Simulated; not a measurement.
# A series in displacement on SnSeS

All atoms of one element of a crystal moved along a line, all else fixed, by plane-wave density functional theory with PAW datasets, free energies less that of the undisturbed cell, pressure positive in compression; scalar-relativistic. The results are calculated, by an electronic-structure code.

The cell before atoms are moved (space group P3m1, No. 156):
```
CELL_PARAMETERS angstrom
3.76020 0.00000 0.00000
-1.88010 3.25640 0.00000
0.00000 0.00000 6.36400
ATOMIC_POSITIONS crystal
Sn 0.33330 0.66670 0.00760
Se 0.00000 0.00000 0.75770
S 0.66670 0.33330 0.23460
```

Settings of every row: functional LDA; dispersion none; spin none; wave cutoff 420 eV; k mesh 9x9x4; occupations gaussian; smearing width 0.05 eV; k shift 0x0x0; start as given; moved element Se; direction -0.69859, -0.40333, 0.59102 Cartesian unit vector.

Limits: odd k mesh can miss points on the zone edge; reference crystal is not relaxed; the cell comes from a prototype or a list of computed structures and needn't be the stable phase.

| row | displacement (Å) | pressure (GPa) | force along direction (eV/Å summed over the moved atoms) | energy change (eV a cell) |
| --- | --- | --- | --- | --- |
| 1 | -0.1 | -3.319 | 0.4953 | 0.0285 |
| 2 | -0.05 | -2.845 | 0.2922 | 0.0087 |
| 3 | 0 | -2.309 | 0.0483 | 0 |
| 4 | 0.025 | ? | ? | ? |
| 5 | 0.075 | -1.37 | -0.4105 | 0.0128 |
| 6 | 0.1 | -1.015 | -0.5927 | 0.0253 |

Question: what pressure and force along direction should row 4 give?

Worked fit of pressure. Take t = displacement, in Å. The shown rows have t = -0.1, -0.05, 0, 0.075, 0.1. Least squares give pressure = −2.3082 + 11.5 × t + 14.06 × t² GPa; a straight line predicts inner rows, each left out in turn, worse (root mean square 0.066 against 0.0045 GPa). The rows lie off it by -0.001, 0.003, -0.001, -0.003, 0.003. The withheld row has t = 0.025, so the fit gives −2.3082 + 11.5 × (0.025) + 14.06 × (0.025)² = -2.012 GPa.

The calculation gave -2.016 GPa. The fit lies 0.004 GPa (0.17 % of the column's range) above it; its largest miss of a shown row is 0.003 GPa.

Worked fit of force along direction. Take t = displacement, in Å. The shown rows have t = -0.1, -0.05, 0, 0.075, 0.1. Least squares give force along direction = 0.04753 − 5.4237 × t − 9.581 × t² eV/Å summed over the moved atoms; a straight line predicts inner rows, each left out in turn, worse (root mean square 0.045 against 0.0037 eV/Å summed over the moved atoms). The rows lie off it by 0.0012, -0.0026, 0.0008, 0.0026, -0.0020 (root mean square 0.002 eV/Å summed over the moved atoms). The withheld row has t = 0.025, so the fit gives 0.04753 − 5.4237 × (0.025) − 9.581 × (0.025)² = -0.0941 eV/Å summed over the moved atoms.

The calculation gave -0.0911 eV/Å summed over the moved atoms. The fit lies 0.0030 eV/Å summed over the moved atoms (3.3 % of the value, 0.28 % of the column's range) below it; its largest miss of a shown row is 0.0026 eV/Å summed over the moved atoms.

The other values of row 4: energy change 0.0005 eV a cell.
